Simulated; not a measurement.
HfS3: equation of state with PBEsol

HfS3:

```
CELL_PARAMETERS angstrom
5.13401 0.00000 0.00000
0.00000 3.59888 0.00000
-1.20588 0.00000 9.08945
ATOMIC_POSITIONS crystal
Hf 0.71442 0.25000 0.34864
Hf 0.28558 0.75000 0.65136
S 0.47284 0.75000 0.17805
S 0.52716 0.25000 0.82195
S 0.76230 0.75000 0.55190
S 0.23770 0.25000 0.44810
S 0.12427 0.25000 0.82182
S 0.87573 0.75000 0.17818
```

The cell is a database's computed one.

| Quantity | Value |
| --- | --- |
| Program | unnamed code |
| Task | equation of state |
| Functional | PBEsol |
| Potentials or basis | all-electron LAPW, scalar-relativistic |
| Basis error allowed | 0.001 eV/atom |
| k mesh | 5 × 7 × 3 |
| Occupations | fermi-dirac, width 0.05 eV |
| Spin | no spin polarisation |

| Quantity | Value |
| --- | --- |
| Equilibrium volume | 20.67 Å³/atom |
| Bulk modulus at fixed shape and positions | 101 GPa |
| Pressure derivative of the bulk modulus | 4.1 |

Energy against volume, from the lowest point:
| volume (Å³/atom) | energy (meV/atom) |
| --- | --- |
| 19.733 | 14.41 |
| 20.153 | 4.15 |
| 20.573 | 0.00 |
| 20.993 | 1.37 |
| 21.413 | 7.69 |
| 21.833 | 18.49 |
| 22.252 | 33.32 |

All runs of the series together: 2.5 min on 4 threads of Intel(R) Xeon(R) 6975P-C (Granite Rapids), on a shared host.

Caveat: the cell was scaled at fixed shape and fractional positions, which overstates the stiffness of a crystal with free parameters, most of all of layers and chains; this functional lacks dispersion, which binds the layers, so the pressure and a relaxed spacing across them are unreliable. The run has no spin-orbit coupling, so splittings on Hf are missing.
